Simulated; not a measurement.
# ZrO2: element swaps in one structure, part 3 of 4

What happens to the structure of ZrO2 under Zr → Pb; Zr → Sn? Each swap replaces an element on all its sites; cell and atoms are relaxed again.

DFT r2SCAN, scalar-relativistic, plane waves, PAW. Earlier steps stand in the parts before.

## Step 6: Relaxing cell and atoms (PbO2)

The input, input.yaml:

```yaml
crystal:
  lattice:
    - [0.0, 2.6581268753, 2.6581268753]
    - [2.6581268753, 0.0, 2.6581268753]
    - [2.6581268753, 2.6581268753, 0.0]
  atoms:
    - { symbol: Pb, position: [0.0, 0.0, 0.0] }
    - { symbol: O, position: [0.25, 0.25, 0.25] }
    - { symbol: O, position: [0.75, 0.75, 0.75] }
basis:
  ecutwfc: 500
kpoints:
  mp_grid: { grid: [14, 14, 14] }
hamiltonian:
  xc: r2scan
scf:
  occupations: { method: gaussian, width: 0.1 }
output:
  forces: true
  stress: true
  eigenvalues: true
relax:
  adjacent_minimum: "off"
  f_tol: 0.01
  max_steps: 60
  cell: { stress_tol: 0.1 }
```

Run with:

```bash
$ dft run input.yaml --threads 1 --pin off --max-ram 2560MiB --backend cpu --events-out ev --progress --plain --runs-dir out
```

Log, cut to the lines that bear on the results:

```text
Warning: RAYON_NUM_THREADS=1 ignored (pool sized by the plan → 1); use --threads N
[...]
Pseudopotentials: kind: paw
Pseudopotential: Pb, paw, valence charge 14, recommended cutoff 500 eV (meta_gga), Pb.paw
Pseudopotential: O, paw, valence charge 6, recommended cutoff 500 eV (meta_gga), O.paw
Functional definition: r2SCAN
[...]
Crystal: 3 atoms, lattice volume = 37.563 Å³
[...]
  cell:  # Å, volume = 37.6098 Å³
    - [0.0, 2.659237327221634, 2.659237327221634]
    - [2.659237327221634, -5.095372032895589e-35, 2.659237327221634]
    - [2.659237327221634, 2.659237327221634, -5.095372032895589e-35]
  atoms:
    - { symbol: Pb, position: [3.0189334362408115e-36, -5.031555727068011e-37, -2.4151467489926503e-35] }
    - { symbol: O, position: [0.24999999999999997, 0.24999999999999997, 0.24999999999999997] }
    - { symbol: O, position: [0.7499999999999999, 0.7499999999999999, 0.7499999999999999] }
```

It took 13 s on 1 thread of Oxide Virtual Turin-like (Zen 5), shared host; peak memory 0.55 GiB.

The steps of the relaxation:

| step | energy from step 1 (eV/cell) | largest force component (eV/Å) | pressure (GPa) | volume (Å³) |
| --- | --- | --- | --- | --- |
| 1 | 0.0000 | 0.0000 | 0.17 | 37.56 |
| 2 | 0.0000 | 0.0000 | -0.03 | 37.61 |
| 3 | 0.0000 | 0.0000 | -0.03 | 37.61 |

Step 1 is the start. Step 3 repeats the geometry before it on a plane-wave basis chosen anew for that cell, so its energy need not be comparable with the rows above.

Lengths and angles in the start's conventional setting:

|  | before | after | change |
| --- | --- | --- | --- |
| a (Å) | 5.316 | 5.318 | 0.0 % |
| b (Å) | 5.316 | 5.318 | 0.0 % |
| c (Å) | 5.316 | 5.318 | 0.0 % |
| volume (Å³/atom) | 12.52 | 12.54 | +0.1 % |
| shortest distance (Å) | 2.302 | 2.303 | 0.0 % |
| space group (0.01 Å) | Fm-3m | Fm-3m | same |

Forces and stress were held to the start's 48 operations: a distortion of lower symmetry was not tested.

## Step 7: Zr → Sn: the starting cell

The start of SnO2: fractional positions of relaxed ZrO2, cell scaled by 0.924, a guess from tabulated radii.

## Step 8: A first look at the start (SnO2)

The input, input.yaml:

```yaml
crystal:
  lattice:
    - [0.0, 2.3508564954, 2.3508564954]
    - [2.3508564954, 0.0, 2.3508564954]
    - [2.3508564954, 2.3508564954, 0.0]
  atoms:
    - { symbol: Sn, position: [0.0, 0.0, 0.0] }
    - { symbol: O, position: [0.25, 0.25, 0.25] }
    - { symbol: O, position: [0.75, 0.75, 0.75] }
basis:
  ecutwfc: 500
kpoints:
  mp_grid: { grid: [6, 6, 6] }
hamiltonian:
  xc: r2scan
scf:
  occupations: { method: gaussian, width: 0.1 }
output:
  forces: true
  stress: true
  eigenvalues: true
```

Run with:

```bash
$ dft run input.yaml --threads 1 --pin off --max-ram 2560MiB --backend cpu --events-out ev --progress --plain --runs-dir out
```

Log, cut to the lines that bear on the results:

```text
Warning: RAYON_NUM_THREADS=1 ignored (pool sized by the plan → 1); use --threads N
[...]
[... 1 set-up line as earlier in the session ...]
Pseudopotential: Sn, paw, valence charge 14, recommended cutoff 500 eV (meta_gga), Sn.paw
[... 2 set-up lines as earlier in the session ...]
[...]
Crystal: 3 atoms, lattice volume = 25.984 Å³
[...]
  atom   3  O      0.00000000     0.00000000     0.00000000
[...]
--- Stress (GPa, compression-positive) ---
       85.969708      -0.000000      -0.000000
        0.000000      85.969708      -0.000000
        0.000000      -0.000000      85.969708
  P = ⅓ Tr σ = 85.9697 GPa (859.697 kbar)
--- Band table (eV; the first three rows and the last of 16) ---
  k-point 0: bands = ["-7.1288", "-5.3107", "-5.3107", "-5.3107", "-4.8644", "-4.8644", "-1.3400", "12.2802", "12.2802", "12.2802", "14.0096", "14.0096", "14.0096", "19.4459", "24.6787", "24.6787", "24.6787"]
[...]
```

Run time: 1.3 s. Hardware: 1 thread of Oxide Virtual Turin-like (Zen 5), shared host; peak memory 0.39 GiB.

From the probe: pressure 86.0 GPa, largest force 0.00 eV/Å, gap on this mesh 3.48 eV. With stress or forces this large, a rough relaxation on a coarse mesh goes ahead of the careful one.

## Step 9: Coarse relaxation (SnO2)

Changes to input.yaml since step 8:

```diff
@@ -12,3 +12,3 @@
 kpoints:
-  mp_grid: { grid: [6, 6, 6] }
+  mp_grid: { grid: [8, 8, 8] }
 hamiltonian:
@@ -21 +21,6 @@
   eigenvalues: true
+relax:
+  adjacent_minimum: "off"
+  f_tol: 0.05
+  max_steps: 60
+  cell: { stress_tol: 0.5 }
```

Run with:

```bash
$ dft run input.yaml --threads 1 --pin off --max-ram 2560MiB --backend cpu --events-out ev --progress --plain --runs-dir out
```

Log:

```text
Warning: RAYON_NUM_THREADS=1 ignored (pool sized by the plan → 1); use --threads N
[... 10 set-up lines as earlier in the session ...]
Crystal: 3 atoms, lattice volume = 25.984 Å³
Basis set: ecut = 500 eV, 645 PW (Γ), exchange–correlation on 100×100×100 points (64 copies of the dense FFT grid, shifted against one another)
Bands: 17, of which v1, the nominal top of the filled ones, is band 13 counted from 1 (12 counted from 0)
[... 2 set-up lines as earlier in the session ...]
k-points: 29 of 512
Non-local potential: Sn, projectors of the file, l = 0: 2, l = 1: 2, l = 2: 2, l = 3: 2
[... 2 set-up lines as earlier in the session ...]
PAW frozen core: Sn, regenerated for the run's functional (the file was generated under x = pbe(κ = 0.804, μ = 0.2195149727645171), c = pbe(β = 0.06672455060314922))
[... 1 set-up line as earlier in the session ...]
PAW one-centre angular grid: Sn, 590 points (default); XC on 249 of its mesh's 2787 points in the sphere
[... 4 set-up lines as earlier in the session ...]
SCF iter   1: F=—  HF=-7173.813892 eV  |F-HF|=—  |Δ(HF+E_count)|=         —  Δρ=1.43e-2  dr2=4.68e-2  dr2_τ=2.85e-1  ethr=1.77e-3  ⟨swp⟩=5.2  Hψ=2375  notcnv=0
preconditioner: auto → none  [insulator: Δε(μ)=3.482 eV  Ē_g=23.566 eV  σ=0.100 eV  W_gap=1.00  n_scr=14 (ndim 8)  ℏωp=37.1 eV  f_vac=0.020  D(μ)=0.00/eV (n_scr^D=0)  ε∞_Penn≈3.5]
SCF iter   2: F=—  HF=-7173.947066 eV  |F-HF|=—  |Δ(HF+E_count)|=   1.33e-1  Δρ=7.13e-3  dr2=4.30e-3  dr2_τ=1.09e-3  ethr=1.80e-4  ⟨swp⟩=2.1  Hψ=1217  notcnv=0
SCF iter   3: F=—  HF=-7173.947711 eV  |F-HF|=—  |Δ(HF+E_count)|=   6.45e-4  Δρ=2.75e-3  dr2=7.67e-4  dr2_τ=6.37e-5  ethr=1.65e-5  ⟨swp⟩=1.0  Hψ=493  notcnv=0
SCF iter   4: F=—  HF=-7173.947853 eV  |F-HF|=—  |Δ(HF+E_count)|=   1.42e-4  Δρ=2.59e-4  dr2=1.39e-5  dr2_τ=1.04e-6  ethr=2.95e-6  ⟨swp⟩=2.1  Hψ=748  notcnv=0
SCF iter   5: F=—  HF=-7173.947848 eV  |F-HF|=—  |Δ(HF+E_count)|=   5.31e-6  Δρ=4.77e-5  dr2=3.48e-7  dr2_τ=3.47e-8  ethr=5.34e-8  ⟨swp⟩=2.1  Hψ=706  notcnv=0
SCF iter   6: F=-7173.947848 eV  HF=-7173.947848 eV  |F-HF|=1.39e-8  |Δ(HF+E_count)|=   1.94e-8  Δρ=1.21e-5  dr2=2.65e-8  dr2_τ=1.47e-9  ethr=3.85e-10  ⟨swp⟩=5.9  Hψ=2234  notcnv=0
SCF 1 converged in 6 iterations: F = -7173.947848 eV  dr2 = 2.65e-8
relax step   1: F+E_penalty+E_count = -7173.94784774 eV  Δ(F+E_penalty+E_count) = +0.000e0 eV  max|allowed force component| = 1.156e-18 eV/Å  Δτ_max = 0.0000 Å  P = +85.975 GPa  Ω = 25.984 Å³  (6 SCF iters, dr2 threshold 1.00e-7 eV, accepted)
Crystal: 3 atoms, lattice volume = 29.973 Å³
Basis set: ecut = 500 eV, 749 PW (Γ), exchange–correlation on 100×100×100 points (64 copies of the dense FFT grid, shifted against one another)
[... 2 set-up lines as earlier in the session ...]
iter 1 solved again at ethr=1.18e-3 eV; its pass at ethr=3.10e-3 eV (dr2=3.07e-1 eV) is discarded
SCF iter   1: F=—  HF=-7174.943491 eV  |F-HF|=—  |Δ(HF+E_count)|=         —  Δρ=3.51e-2  dr2=3.06e-1  dr2_τ=4.38e-1  ethr=1.18e-3  ⟨swp⟩=1.0  Hψ=3261  notcnv=0
preconditioner: auto → none  [insulator: Δε(μ)=1.427 eV  Ē_g=21.721 eV  σ=0.100 eV  W_gap=1.00  n_scr=14 (ndim 8)  ℏωp=34.6 eV  f_vac=0.061  D(μ)=0.00/eV (n_scr^D=0)  ε∞_Penn≈3.5]
SCF iter   2: F=—  HF=-7175.201150 eV  |F-HF|=—  |Δ(HF+E_count)|=   2.58e-1  Δρ=8.03e-3  dr2=1.17e-2  dr2_τ=6.87e-3  ethr=1.18e-3  ⟨swp⟩=2.4  Hψ=830  notcnv=0
SCF iter   3: F=—  HF=-7175.202268 eV  |F-HF|=—  |Δ(HF+E_count)|=   1.12e-3  Δρ=3.03e-3  dr2=2.12e-3  dr2_τ=2.02e-4  ethr=4.50e-5  ⟨swp⟩=2.0  Hψ=863  notcnv=0
SCF iter   4: F=—  HF=-7175.202618 eV  |F-HF|=—  |Δ(HF+E_count)|=   3.50e-4  Δρ=1.21e-3  dr2=1.65e-4  dr2_τ=2.82e-5  ethr=8.17e-6  ⟨swp⟩=2.1  Hψ=699  notcnv=0
SCF iter   5: F=—  HF=-7175.202633 eV  |F-HF|=—  |Δ(HF+E_count)|=   1.54e-5  Δρ=1.12e-4  dr2=2.89e-6  dr2_τ=2.48e-7  ethr=6.36e-7  ⟨swp⟩=2.0  Hψ=664  notcnv=0
SCF iter   6: F=-7175.202633 eV  HF=-7175.202633 eV  |F-HF|=2.20e-7  |Δ(HF+E_count)|=   8.59e-8  Δρ=3.79e-5  dr2=2.99e-7  dr2_τ=3.42e-8  ethr=1.15e-9  ⟨swp⟩=7.1  Hψ=2388  notcnv=0
SCF 2 converged in 6 iterations: F = -7175.202633 eV  dr2 = 2.99e-7
relax step   2: F+E_penalty+E_count = -7175.20263289 eV  Δ(F+E_penalty+E_count) = -1.255e0 eV  max|allowed force component| = 2.910e-17 eV/Å  Δτ_max = 0.0000 Å  P = +22.489 GPa  Ω = 29.973 Å³  energy of the carried Pulay correction = -3.860e-3 eV  (6 SCF iters, dr2 threshold 3.00e-7 eV, accepted)
Crystal: 3 atoms, lattice volume = 31.693 Å³
Basis set: ecut = 500 eV, 821 PW (Γ), exchange–correlation on 100×100×100 points (64 copies of the dense FFT grid, shifted against one another)
iter 1 solved again at ethr=1.30e-4 eV; its pass at ethr=3.10e-3 eV (dr2=3.38e-2 eV) is discarded
SCF iter   1: F=—  HF=-7175.305240 eV  |F-HF|=—  |Δ(HF+E_count)|=         —  Δρ=1.11e-2  dr2=3.32e-2  dr2_τ=5.62e-2  ethr=1.30e-4  ⟨swp⟩=1.0  Hψ=2881  notcnv=0
preconditioner: auto → none  [insulator: Δε(μ)=1.042 eV  Ē_g=21.359 eV  σ=0.100 eV  W_gap=1.00  n_scr=14 (ndim 8)  ℏωp=33.6 eV  f_vac=0.047  D(μ)=0.00/eV (n_scr^D=0)  ε∞_Penn≈3.5]
SCF iter   2: F=—  HF=-7175.349849 eV  |F-HF|=—  |Δ(HF+E_count)|=   4.46e-2  Δρ=2.78e-3  dr2=1.45e-3  dr2_τ=6.95e-4  ethr=1.28e-4  ⟨swp⟩=2.0  Hψ=837  notcnv=0
SCF iter   3: F=—  HF=-7175.350110 eV  |F-HF|=—  |Δ(HF+E_count)|=   2.60e-4  Δρ=1.05e-3  dr2=2.71e-4  dr2_τ=2.77e-5  ethr=5.59e-6  ⟨swp⟩=2.5  Hψ=887  notcnv=0
SCF iter   4: F=—  HF=-7175.350157 eV  |F-HF|=—  |Δ(HF+E_count)|=   4.77e-5  Δρ=4.55e-4  dr2=2.98e-5  dr2_τ=4.83e-6  ethr=1.04e-6  ⟨swp⟩=2.0  Hψ=696  notcnv=0
SCF iter   5: F=—  HF=-7175.350155 eV  |F-HF|=—  |Δ(HF+E_count)|=   2.05e-6  Δρ=4.02e-5  dr2=3.98e-7  dr2_τ=4.24e-8  ethr=1.14e-7  ⟨swp⟩=2.0  Hψ=658  notcnv=0
SCF iter   6: F=-7175.350155 eV  HF=-7175.350155 eV  |F-HF|=4.94e-9  |Δ(HF+E_count)|=   9.20e-8  Δρ=7.35e-6  dr2=6.54e-9  dr2_τ=1.63e-9  ethr=1.15e-9  ⟨swp⟩=5.3  Hψ=2077  notcnv=0
SCF 3 converged in 6 iterations: F = -7175.350155 eV  dr2 = 6.54e-9
relax step   3: F+E_penalty+E_count = -7175.35015527 eV  Δ(F+E_penalty+E_count) = -1.475e-1 eV  max|allowed force component| = 1.503e-17 eV/Å  Δτ_max = 0.0000 Å  P = +6.070 GPa  Ω = 31.693 Å³  energy of the carried Pulay correction = -5.362e-3 eV  (6 SCF iters, dr2 threshold 3.00e-7 eV, accepted)
Crystal: 3 atoms, lattice volume = 32.379 Å³
Basis set: ecut = 500 eV, 869 PW (Γ), exchange–correlation on 100×100×100 points (64 copies of the dense FFT grid, shifted against one another)
iter 1 solved again at ethr=1.68e-5 eV; its pass at ethr=3.10e-3 eV (dr2=4.37e-3 eV) is discarded
SCF iter   1: F=—  HF=-7175.357174 eV  |F-HF|=—  |Δ(HF+E_count)|=         —  Δρ=3.98e-3  dr2=4.33e-3  dr2_τ=7.78e-3  ethr=1.68e-5  ⟨swp⟩=1.0  Hψ=2790  notcnv=0
preconditioner: auto → none  [insulator: Δε(μ)=0.866 eV  Ē_g=21.212 eV  σ=0.100 eV  W_gap=1.00  n_scr=14 (ndim 8)  ℏωp=33.3 eV  f_vac=0.041  D(μ)=0.00/eV (n_scr^D=0)  ε∞_Penn≈3.5]
SCF iter   2: F=—  HF=-7175.363910 eV  |F-HF|=—  |Δ(HF+E_count)|=   6.74e-3  Δρ=1.03e-3  dr2=1.98e-4  dr2_τ=8.92e-5  ethr=1.66e-5  ⟨swp⟩=2.0  Hψ=790  notcnv=0
SCF iter   3: F=—  HF=-7175.363958 eV  |F-HF|=—  |Δ(HF+E_count)|=   4.80e-5  Δρ=3.87e-4  dr2=3.72e-5  dr2_τ=4.12e-6  ethr=7.63e-7  ⟨swp⟩=2.8  Hψ=958  notcnv=0
SCF iter   4: F=—  HF=-7175.363965 eV  |F-HF|=—  |Δ(HF+E_count)|=   6.88e-6  Δρ=1.78e-4  dr2=5.12e-6  dr2_τ=7.93e-7  ethr=1.43e-7  ⟨swp⟩=2.0  Hψ=702  notcnv=0
SCF iter   5: F=-7175.363964 eV  HF=-7175.363964 eV  |F-HF|=6.17e-9  |Δ(HF+E_count)|=   6.94e-7  Δρ=1.47e-5  dr2=4.74e-8  dr2_τ=6.16e-9  ethr=1.15e-9  ⟨swp⟩=3.9  Hψ=2056  notcnv=0
SCF 4 converged in 5 iterations: F = -7175.363964 eV  dr2 = 4.74e-8
relax step   4: F+E_penalty+E_count = -7175.36396398 eV  Δ(F+E_penalty+E_count) = -1.381e-2 eV  max|allowed force component| = 1.696e-17 eV/Å  Δτ_max = 0.0000 Å  P = +0.744 GPa  Ω = 32.379 Å³  energy of the carried Pulay correction = -5.937e-3 eV  (5 SCF iters, dr2 threshold 3.00e-7 eV, accepted)
Crystal: 3 atoms, lattice volume = 32.481 Å³
iter 1 solved again at ethr=3.49e-7 eV; its pass at ethr=3.10e-3 eV (dr2=9.08e-5 eV) is discarded
SCF iter   1: F=—  HF=-7175.363969 eV  |F-HF|=—  |Δ(HF+E_count)|=         —  Δρ=5.78e-4  dr2=9.16e-5  dr2_τ=1.64e-4  ethr=3.49e-7  ⟨swp⟩=2.1  Hψ=2568  notcnv=0
preconditioner: auto → none  [insulator: Δε(μ)=0.850 eV  Ē_g=21.210 eV  σ=0.100 eV  W_gap=1.00  n_scr=14 (ndim 8)  ℏωp=33.2 eV  f_vac=0.038  D(μ)=0.00/eV (n_scr^D=0)  ε∞_Penn≈3.5]
SCF iter   2: F=—  HF=-7175.364116 eV  |F-HF|=—  |Δ(HF+E_count)|=   1.47e-4  Δρ=1.57e-4  dr2=4.40e-6  dr2_τ=1.90e-6  ethr=3.49e-7  ⟨swp⟩=2.0  Hψ=725  notcnv=0
SCF iter   3: F=—  HF=-7175.364117 eV  |F-HF|=—  |Δ(HF+E_count)|=   1.28e-6  Δρ=5.88e-5  dr2=8.31e-7  dr2_τ=9.66e-8  ethr=1.15e-9  ⟨swp⟩=6.2  Hψ=2290  notcnv=0
SCF iter   4: F=-7175.364117 eV  HF=-7175.364117 eV  |F-HF|=7.44e-8  |Δ(HF+E_count)|=   1.90e-7  Δρ=2.68e-5  dr2=1.22e-7  dr2_τ=1.86e-8  ethr=1.15e-9  ⟨swp⟩=5.7  Hψ=2095  notcnv=0
SCF 5 converged in 4 iterations: F = -7175.364117 eV  dr2 = 1.22e-7
relax step   5: F+E_penalty+E_count = -7175.36411731 eV  Δ(F+E_penalty+E_count) = -1.533e-4 eV  max|allowed force component| = 1.696e-17 eV/Å  Δτ_max = 0.0000 Å  P = +0.003 GPa  Ω = 32.481 Å³  energy of the carried Pulay correction = -6.021e-3 eV  (4 SCF iters, dr2 threshold 3.00e-7 eV, accepted)
Basis set: ecut = 500 eV, 869 PW (Γ), exchange–correlation on 108×108×108 points (64 copies of the dense FFT grid, shifted against one another)
[... 1 set-up line as earlier in the session ...]
iter 1 solved again at ethr=5.27e-8 eV; its pass at ethr=3.10e-3 eV (dr2=1.37e-5 eV) is discarded
SCF iter   1: F=—  HF=-7175.371776 eV  |F-HF|=—  |Δ(HF+E_count)|=         —  Δρ=7.93e-4  dr2=8.12e-6  dr2_τ=2.91e-5  ethr=5.27e-8  ⟨swp⟩=3.4  Hψ=3642  notcnv=0
preconditioner: auto → none  [insulator: Δε(μ)=0.852 eV  Ē_g=21.214 eV  σ=0.100 eV  W_gap=1.00  n_scr=14 (ndim 8)  ℏωp=33.2 eV  f_vac=0.040  D(μ)=0.00/eV (n_scr^D=0)  ε∞_Penn≈3.5]
SCF iter   2: F=—  HF=-7175.372153 eV  |F-HF|=—  |Δ(HF+E_count)|=   3.77e-4  Δρ=3.94e-4  dr2=2.47e-6  dr2_τ=3.00e-5  ethr=3.12e-8  ⟨swp⟩=2.0  Hψ=686  notcnv=0
SCF iter   3: F=—  HF=-7175.372243 eV  |F-HF|=—  |Δ(HF+E_count)|=   9.01e-5  Δρ=1.01e-4  dr2=1.22e-6  dr2_τ=1.26e-6  ethr=9.51e-9  ⟨swp⟩=2.0  Hψ=723  notcnv=0
SCF iter   4: F=—  HF=-7175.372246 eV  |F-HF|=—  |Δ(HF+E_count)|=   3.36e-6  Δρ=9.13e-6  dr2=9.24e-9  dr2_τ=4.21e-9  ethr=4.69e-9  ⟨swp⟩=2.0  Hψ=711  notcnv=0
SCF iter   5: F=-7175.372246 eV  HF=-7175.372246 eV  |F-HF|=9.28e-10  |Δ(HF+E_count)|=   2.27e-8  Δρ=1.62e-6  dr2=3.45e-10  dr2_τ=2.32e-10  ethr=1.15e-11  ⟨swp⟩=4.5  Hψ=1710  notcnv=0
SCF 6 converged in 5 iterations: F = -7175.372246 eV  dr2 = 3.45e-10
relax step   6: F+E_penalty+E_count = -7175.37224625 eV  Δ(F+E_penalty+E_count) = -8.129e-3 eV  max|allowed force component| = 2.352e-17 eV/Å  Δτ_max = 0.0000 Å  P = +0.304 GPa  Ω = 32.481 Å³  stress off target by 3.04e-1 GPa  SCF on the basis re-selected at this cell (its energy is not comparable with the rows above)  (5 SCF iters)
basis re-selected at this cell: Δ(F+E_penalty+E_count) = -8.129e-3 eV, ΔP = +0.301 GPa vs the last step (what re-selecting the basis moved, of the pressure what is left beyond the Pulay correction that the steps carried, after the strain that the cell walked since its last selection, with what the two solves' SCF thresholds leave and, on support functions, any second-order correction that the steps lacked; it is no measure of the basis error at this ecutwfc). The dense FFT grid was sized anew with the basis: this SCF ran on 27×27×27 points, the steps before it on 25×25×25, so part of this shift can come from that change (see relax.cell in the input reference). This SCF's stress stands 3.04e-1 GPa from its target on what of the cell is left free (relax.cell.stress_tol is 5.00e-1 GPa) and its largest allowed force component is 2.35e-17 eV/Å (relax.f_tol is 5.00e-2 eV/Å): within both
SCF converged after 5 iterations
Free energy (F): -7175.372246 eV
Harris-Foulkes:  -7175.372246 eV  (|F-HF|=9.28e-10)
Internal energy: -7175.372246 eV  (E = F + TS)
E sigma→0 (E₀):  -7175.372246 eV
Fermi energy:    11.891238 eV
--- Per-component energies (eV) ---
  E_band       = -26.591632
  E_kinetic    = 544.684211
  E_local      = -1181.658381  (includes V_loc(G=0)·N_el)
  E_nonlocal   = 65.622623
  E_hartree    = 647.805395
  E_xc         = -518.548849
  E_vxc        = -312.016734  (∫ρ·V_xc dr)
  E_paw        = -4492.685704  (= ΣΔE_a)
  E_vpaw       = -458.230542  (= ΣTr[D̂ρ^β])
  E_aug_tail   = 0.002095  (compensation charges beyond the density's cutoff)
  E_vtau       = 19.393736  (kinetic-family band-sum trace: ∫τ·v_τ [+ j·A + Jᵃ·Aᵃ] dr)
  E_ewald      = -2241.265073
  E_core_change = 0.671438  (= ΣΔE_core)
  E_smearing   = -0.000000  (= −TS)
  E_closure    = 0.000000  (closes the sum)
  Σ components = -7175.372246   (vs F -7175.372246, Δ=0.00e0)
--- Forces (eV/Å), atoms counted from 1 ---
  atom   1  Sn    -0.00000000     0.00000000    -0.00000000
  atom   2  O     -0.00000000    -0.00000000     0.00000000
  atom   3  O      0.00000000     0.00000000    -0.00000000
  max |Σ_I F_I| component: 4.63e-18 eV/Å
--- Stress (GPa, compression-positive) ---
        0.304110      -0.000000      -0.000000
       -0.000000       0.304110      -0.000000
       -0.000000      -0.000000       0.304110
  P = ⅓ Tr σ = 0.3041 GPa (3.041 kbar)
--- Band table (eV; the first three rows and the last of 29) ---
  k-point 0: bands = ["-9.7411", "-9.7411", "-9.7411", "-9.5844", "-9.5844", "-9.2425", "-5.3620", "8.4248", "8.4248", "8.4248", "10.0219", "10.0219", "10.0219", "12.3064", "19.3536", "19.3536", "19.3536"]
  k-point 1: bands = ["-9.8290", "-9.7284", "-9.7284", "-9.5848", "-9.5848", "-9.0715", "-5.3344", "7.8956", "8.3491", "8.3491", "9.2002", "9.9087", "9.9087", "13.5468", "19.1528", "19.7588", "19.7588"]
  k-point 2: bands = ["-10.0575", "-9.7047", "-9.7047", "-9.5787", "-9.5787", "-8.5353", "-5.3985", "6.7294", "8.1820", "8.1820", "8.3479", "9.6366", "9.6366", "15.3170", "19.1890", "20.8362", "20.8362"]
  k-point 28: bands = ["-10.1170", "-10.1170", "-9.6298", "-9.5682", "-9.5674", "-6.2709", "-6.2709", "3.2885", "5.2543", "8.2308", "8.2308", "11.1190", "11.4552", "16.6069", "21.0810", "22.1576", "22.1576"]
--- Relaxed structure (5 steps of the walk, 5 accepted, 1 SCFs on fresh bases) ---
  F+E_penalty+E_count = -7175.37224625 eV   max|allowed force component| = 2.352e-17 eV/Å   (the final SCF, on the basis selected at the relaxed cell)
  cell:  # Å, volume = 32.4814 Å³
    - [-1.9107645134804859e-34, 2.5324160762168884, 2.532416076216888]
    - [2.5324160762168884, -2.8024546169479326e-34, 2.532416076216888]
    - [2.5324160762168884, 2.5324160762168884, 9.553822561679233e-34]
  atoms:
    - { symbol: Sn, position: [-5.139489015655975e-34, 5.8639742010302e-34, -4.976279837699283e-35] }
    - { symbol: O, position: [0.25, 0.25, 0.25] }
    - { symbol: O, position: [0.75, 0.75, 0.75] }
```

Wall time 9 s (1 thread of Oxide Virtual Turin-like (Zen 5), shared host); peak memory 0.44 GiB.

The steps of the relaxation:

| step | E - E(step 1) (eV/cell) | largest force component (eV/Å) | pressure (GPa) | volume (Å³) |
| --- | --- | --- | --- | --- |
| 1 | 0.0000 | 0.0000 | 85.98 | 25.98 |
| 2 | -1.2548 | 0.0000 | 22.49 | 29.97 |
| 3 | -1.4023 | 0.0000 | 6.07 | 31.69 |
| 4 | -1.4161 | 0.0000 | 0.74 | 32.38 |
| 5 | -1.4163 | 0.0000 | 0.00 | 32.48 |
| 6 | -1.4244 | 0.0000 | 0.30 | 32.48 |

Step 1 is the start. Step 6 repeats the geometry before it on a plane-wave basis chosen anew for that cell, so its energy need not be comparable with the rows above.

Lengths and angles in the start's conventional setting:

|  | before | after | change |
| --- | --- | --- | --- |
| a (Å) | 4.702 | 5.065 | +7.7 % |
| b (Å) | 4.702 | 5.065 | +7.7 % |
| c (Å) | 4.702 | 5.065 | +7.7 % |
| volume (Å³/atom) | 8.66 | 10.83 | +25.0 % |
| shortest distance (Å) | 2.036 | 2.193 | +7.7 % |
| space group (0.01 Å) | Fm-3m | Fm-3m | same |

The run keeps the 48 symmetry operations of the start, so it could not have lowered the symmetry.

(Continued in part 4 of 4.)
